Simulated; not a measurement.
# ZnCdSe2: tuning lower state search

ZnCdSe2:

```
Cd Se Zn
1.0
     2.11248    1.21964    6.91684
    -2.11248    1.21964    6.91684
     0.00000   -2.43928    6.91684
Cd Se Zn
1 2 1
Direct
  0.99917 0.99917 0.99917
  0.38098 0.38098 0.38098
  0.86965 0.86965 0.86965
  0.50020 0.50020 0.50020
```

The cell comes from a database or a generator and needn't be the stable form of this composition.

```yaml
Program: an electronic-structure code
Task: tuning run
Functional: PBE
Potentials_or_basis: all-electron LAPW, scalar-relativistic
Cutoff: 280 eV (chosen from the basis error)
Basis_error_allowed: 0.002 eV/atom
k_mesh: 7 × 7 × 7
Occupations: fermi-dirac, width 0.05 eV
Spin: no spin polarisation
```

These are the settings of the first run; the series varies lower state search, with any setting tied to it.

Hardware: 32 threads of Arm Neoverse N1.

```tsv
lower state search	energy less the last converged row (meV/atom)	SCF cycles	wall time (s)	peak memory (GiB)
off	0.00	10	8.2	1.5
light	0.00	10	8.2	1.5
standard	0.00	10	8.2	1.4
full	0.00	12	75	2.7
```

Fastest here: light (8.2 s), level within noise with off, standard; slowest of those that converged: full (75 s). These are single runs, one after another on one machine, so differences under about a fifth mean little.
